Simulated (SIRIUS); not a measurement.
A run of SIRIUS 7.12.0:

The input sirius.json:

```json
{
  "control": {
    "processing_unit": "cpu",
    "std_evp_solver_name": "lapack",
    "gen_evp_solver_name": "lapack",
    "verbosity": 2,
    "print_forces": true,
    "ortho_rf": true,
    "use_second_variation": true,
    "rmt_max": 3.0,
    "num_bands_to_print": 24,
    "save_wf": true
  },
  "parameters": {
    "electronic_structure_method": "full_potential_lapwlo",
    "xc_functionals": ["XC_GGA_X_PBE", "XC_GGA_C_PBE"],
    "core_relativity": "dirac",
    "valence_relativity": "iora",
    "num_fv_states": 24,
    "smearing": "fermi_dirac",
    "smearing_width": 0.0018374661,
    "pw_cutoff": 22,
    "gk_cutoff": 4.17,
    "lmax_apw": 10,
    "lmax_rho": 8,
    "lmax_pot": 8,
    "num_mag_dims": 1,
    "auto_rmt": 0,
    "ngridk": [10, 10, 9],
    "shiftk": [0, 0, 0],
    "num_dft_iter": 80,
    "energy_tol": 1e-07,
    "density_tol": 1e-05,
    "use_symmetry": true
  },
  "settings": {"tol_ne": 1e-10},
  "iterative_solver": {"type": "exact"},
  "mixer": {"type": "anderson", "beta": 0.4, "max_history": 8},
  "unit_cell": {
    "lattice_vectors": [[5.6124865901, 0.0, 0.0], [-2.8062432951, 4.8605559654, 0.0], [0.0, 0.0, 5.8014592026]],
    "atom_types": ["B", "Cr"],
    "atom_files": {"B": "B.json", "Cr": "Cr.json"},
    "atoms": {
      "B": [[0.6666666667, 0.3333333333, 0.5, 0.0, 0.0, 0.0], [0.3333333333, 0.6666666667, 0.5, 0.0, 0.0, 0.0]],
      "Cr": [[0.0, 0.0, 0.0, 0.0, 0.0, 3.0]]
    }
  }
}
```

B.json

```json
{
  "name": "boron",
  "symbol": "B",
  "number": 5,
  "mass": 10.811,
  "rmin": 1e-06,
  "rmt": 1.56,
  "nrmt": 800,
  "rinf": 17.81,
  "core": "",
  "valence": [
    {"basis": [{"enu": 0.23, "dme": 0, "n": 0, "auto": 0}, {"enu": 0.23, "dme": 1, "n": 0, "auto": 0}]},
    {"l": 0, "n": 1, "basis": [{"enu": 0.2759, "dme": 0, "n": 0, "auto": 0}]},
    {"l": 1, "n": 2, "basis": [{"enu": 0.33, "dme": 0, "n": 0, "auto": 0}]},
    {"l": 2, "n": 3, "basis": [{"enu": 0.33, "dme": 0, "n": 0, "auto": 0}]},
    {"l": 3, "n": 4, "basis": [{"enu": 0.33, "dme": 0, "n": 0, "auto": 0}]}
  ],
  "lo": [
    {
      "l": 0,
      "basis": [{"enu": 0.2759, "dme": 0, "n": 0, "auto": 0}, {"enu": 0.2759, "dme": 1, "n": 0, "auto": 0}]
    },
    {
      "l": 0,
      "basis": [{"enu": 0.2759, "dme": 1, "n": 0, "auto": 0}, {"enu": 0.2759, "dme": 2, "n": 0, "auto": 0}]
    },
    {
      "l": 0,
      "basis": [{"enu": -6.0964, "dme": 0, "n": 1, "auto": 1}, {"enu": -6.0964, "dme": 1, "n": 1, "auto": 1}]
    },
    {
      "l": 0,
      "basis": [{"enu": 0.2759, "dme": 0, "n": 0, "auto": 0}, {"enu": 5.2069, "dme": 0, "n": 0, "auto": 0}]
    },
    {"l": 1, "basis": [{"enu": 0.33, "dme": 0, "n": 0, "auto": 0}, {"enu": 0.33, "dme": 1, "n": 0, "auto": 0}]},
    {"l": 1, "basis": [{"enu": 0.33, "dme": 1, "n": 0, "auto": 0}, {"enu": 0.33, "dme": 2, "n": 0, "auto": 0}]},
    {"l": 1, "basis": [{"enu": 0.33, "dme": 0, "n": 0, "auto": 0}, {"enu": 6.0006, "dme": 0, "n": 0, "auto": 0}]},
    {"l": 2, "basis": [{"enu": 0.33, "dme": 0, "n": 0, "auto": 0}, {"enu": 0.33, "dme": 1, "n": 0, "auto": 0}]},
    {"l": 2, "basis": [{"enu": 0.33, "dme": 1, "n": 0, "auto": 0}, {"enu": 0.33, "dme": 2, "n": 0, "auto": 0}]},
    {"l": 2, "basis": [{"enu": 0.33, "dme": 0, "n": 0, "auto": 0}, {"enu": 6.7403, "dme": 0, "n": 0, "auto": 0}]},
    {"l": 3, "basis": [{"enu": 0.33, "dme": 0, "n": 0, "auto": 0}, {"enu": 0.33, "dme": 1, "n": 0, "auto": 0}]}
  ],
  "free_atom": [... radial grid and density of the free atom, the start of the SCF ...]
}
```

Contents of Cr.json:

```json
{
  "name": "chromium",
  "symbol": "Cr",
  "number": 24,
  "mass": 51.9961,
  "rmin": 1e-06,
  "rmt": 2.14,
  "nrmt": 800,
  "rinf": 17.91,
  "core": "1s2s2p",
  "valence": [
    {"basis": [{"enu": 0.23, "dme": 0, "n": 0, "auto": 0}, {"enu": 0.23, "dme": 1, "n": 0, "auto": 0}]},
    {"l": 0, "n": 1, "basis": [{"enu": 0.33, "dme": 0, "n": 0, "auto": 0}]},
    {"l": 1, "n": 2, "basis": [{"enu": 0.33, "dme": 0, "n": 0, "auto": 0}]},
    {"l": 2, "n": 3, "basis": [{"enu": 0.33, "dme": 0, "n": 0, "auto": 0}]},
    {"l": 3, "n": 4, "basis": [{"enu": 0.33, "dme": 0, "n": 0, "auto": 0}]}
  ],
  "lo": [
    {"l": 0, "basis": [{"enu": 0.33, "dme": 0, "n": 0, "auto": 0}, {"enu": 0.33, "dme": 1, "n": 0, "auto": 0}]},
    {
      "l": 0,
      "basis": [{"enu": -2.2526, "dme": 0, "n": 3, "auto": 1}, {"enu": -2.2526, "dme": 1, "n": 3, "auto": 1}]
    },
    {
      "l": 0,
      "basis": [{"enu": -2.2526, "dme": 1, "n": 3, "auto": 1}, {"enu": 0.33, "dme": 0, "n": 0, "auto": 0}]
    },
    {"l": 0, "basis": [{"enu": 0.33, "dme": 0, "n": 0, "auto": 0}, {"enu": 3.8238, "dme": 0, "n": 0, "auto": 0}]},
    {"l": 1, "basis": [{"enu": 0.33, "dme": 0, "n": 0, "auto": 0}, {"enu": 0.33, "dme": 1, "n": 0, "auto": 0}]},
    {
      "l": 1,
      "basis": [{"enu": -1.2196, "dme": 0, "n": 3, "auto": 1}, {"enu": -1.2196, "dme": 1, "n": 3, "auto": 1}]
    },
    {
      "l": 1,
      "basis": [{"enu": -1.2196, "dme": 1, "n": 3, "auto": 1}, {"enu": 0.33, "dme": 0, "n": 0, "auto": 0}]
    },
    {"l": 1, "basis": [{"enu": 0.33, "dme": 0, "n": 0, "auto": 0}, {"enu": 4.3478, "dme": 0, "n": 0, "auto": 0}]},
    {"l": 2, "basis": [{"enu": 0.33, "dme": 0, "n": 0, "auto": 0}, {"enu": 0.33, "dme": 1, "n": 0, "auto": 0}]},
    {"l": 2, "basis": [{"enu": 0.33, "dme": 1, "n": 0, "auto": 0}, {"enu": 0.33, "dme": 2, "n": 0, "auto": 0}]},
    {"l": 2, "basis": [{"enu": 0.33, "dme": 0, "n": 0, "auto": 0}, {"enu": 3.7364, "dme": 0, "n": 0, "auto": 0}]},
    {"l": 3, "basis": [{"enu": 0.33, "dme": 0, "n": 0, "auto": 0}, {"enu": 0.33, "dme": 1, "n": 0, "auto": 0}]},
    {"l": 3, "basis": [{"enu": 0.33, "dme": 0, "n": 0, "auto": 0}, {"enu": 4.1295, "dme": 0, "n": 0, "auto": 0}]}
  ],
  "free_atom": [... radial grid and density of the free atom, the start of the SCF ...]
}
```

Contents of sirius_start.json:

```json
{
  "control": {
    "processing_unit": "cpu",
    "std_evp_solver_name": "lapack",
    "gen_evp_solver_name": "lapack",
    "verbosity": 1,
    "print_forces": false,
    "ortho_rf": true,
    "use_second_variation": true,
    "rmt_max": 3.0,
    "num_bands_to_print": 24,
    "save_wf": false
  },
  "parameters": {
    "electronic_structure_method": "full_potential_lapwlo",
    "xc_functionals": ["XC_LDA_X", "XC_LDA_C_PW"],
    "core_relativity": "dirac",
    "valence_relativity": "iora",
    "num_fv_states": 24,
    "smearing": "fermi_dirac",
    "smearing_width": 0.0055123983,
    "pw_cutoff": 22,
    "gk_cutoff": 3.33,
    "lmax_apw": 10,
    "lmax_rho": 8,
    "lmax_pot": 8,
    "num_mag_dims": 1,
    "auto_rmt": 0,
    "ngridk": [4, 4, 4],
    "shiftk": [0, 0, 0],
    "num_dft_iter": 30,
    "energy_tol": 0.01,
    "density_tol": 0.05,
    "use_symmetry": true
  },
  "settings": {"tol_ne": 1e-10},
  "iterative_solver": {"type": "exact"},
  "mixer": {"type": "anderson", "beta": 0.4, "max_history": 8},
  "unit_cell": {
    "lattice_vectors": [[5.6124865901, 0.0, 0.0], [-2.8062432951, 4.8605559654, 0.0], [0.0, 0.0, 5.8014592026]],
    "atom_types": ["B", "Cr"],
    "atom_files": {"B": "B.json", "Cr": "Cr.json"},
    "atoms": {
      "B": [[0.6666666667, 0.3333333333, 0.5, 0.0, 0.0, 0.0], [0.3333333333, 0.6666666667, 0.5, 0.0, 0.0, 0.0]],
      "Cr": [[0.0, 0.0, 0.0, 0.0, 0.0, 3.0]]
    }
  }
}
```

Potentials or basis: all-electron FP-LAPW, apw+lo standard.

Run with:

```console
$ OMP_NUM_THREADS=1 sirius.scf --input=sirius_start.json --output=start.json
$ OMP_NUM_THREADS=1 sirius.scf --input=sirius.json --output=output.json --task=1
```

Hardware: 1 thread of Arm Neoverse V1 (shared host).

Task: How long does it take, and how much memory?

Result: Run time: 4.1 min on 1 thread of Arm Neoverse V1 (shared host), peak memory 0.8 GiB. Counts: scf iterations 21, k points 70, plane waves 211, basis 326, bands 24.
